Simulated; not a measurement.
**VRu: zone-centre modes under pressure**

VRu, Pm-3m, a = 2.971 Å. The structure is a COD entry; whether it is the stable form wasn't checked. The program: PBEsol, PAW, 420 eV, Γ-centred 14×14×14 mesh on 2 atoms, Gaussian smearing 0.20 eV; no spin polarisation. Cell and atoms are relaxed at each pressure with the symmetry kept; optical modes at Γ by linear response, in cm⁻¹, the highest.

```
P (GPa) V (Å³/atom)     ω1
      0       13.118   95.7
      3       12.978      ?
     10       12.681  124.0
```

Get the mode's Grüneisen parameter γ = −d ln ω/d ln V from the other rows and predict the missing frequency.

ln(V/V0) = 0.0000, -0.0107, -0.0339; a line through ln(ω/ω0) of the 2 known rows gives ω1: γ = 7.642, predicted 103.9, computed 105.1. The miss is 1.2 %: γ isn't constant over this range. In a metal these frequencies hang on the mesh and smearing.

Time and hardware: 3 timed runs behind this (PBEsol phonon) needed 20 to 23 s of wall time each, on one thread of Intel Xeon 6975P-C (Granite Rapids). The hosts were shared with other jobs. The program was a development build.
